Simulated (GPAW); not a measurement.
The system is InAs.

```
In As
1.0
     0.00000    3.01800    3.01800
     3.01800    0.00000    3.01800
     3.01800    3.01800    0.00000
In As
1 1
Direct
  0.00000 0.00000 0.00000
  0.75000 0.75000 0.75000
```

```yaml
Program: GPAW 26.7.0
Task: relaxation of cell and atoms
Functional: PBE
Dispersion: D4
Potentials_or_basis: GPAW PAW data sets (gpaw-data 1.2.1)
Cutoff: 600 eV
Basis: pw
k_mesh: 8 × 8 × 8
Occupations: fermi-dirac, width 0.05 eV
Spin: no spin polarisation
```

At the start: pressure 1.9 GPa; volume 27.49 Å³/atom.

Problem. How do energy, volume and symmetry change on relaxing?

Solution. Over 4 steps the energy falls by 5.2 meV/atom and the volume is 28.37 Å³/atom (+3.2 %); space group F-43m (No. 216, to 0.05 Å).

The path:
| step | energy change (eV) | largest force (eV/Å) | pressure (GPa) | volume (Å³) |
| --- | --- | --- | --- | --- |
| 1 | 0.0000 | 0.0000 | 1.88 | 54.98 |
| 2 | -0.0040 | 0.0000 | 1.45 | 55.36 |
| 3 | -0.0103 | 0.0000 | 0.06 | 56.68 |
| 4 | -0.0104 | 0.0000 | 0.00 | 56.74 |

Final structure:
```
In As
1.0
     0.00000    3.04992    3.04992
     3.04992    0.00000    3.04992
     3.04992    3.04992    0.00000
In As
1 1
Direct
  0.00000 0.00000 0.00000
  0.75000 0.75000 0.75000
```

Caveat: the real-space grid changes only in steps as the cell moves; pairwise dispersion overbinds metals, which lowers pressure and volume.

The PBE+D4 cell relaxation behind this (2 atoms in its input) took 2.9 min (wall time) on one thread of Arm Neoverse N1. The host was shared with other jobs, which can slow a run.
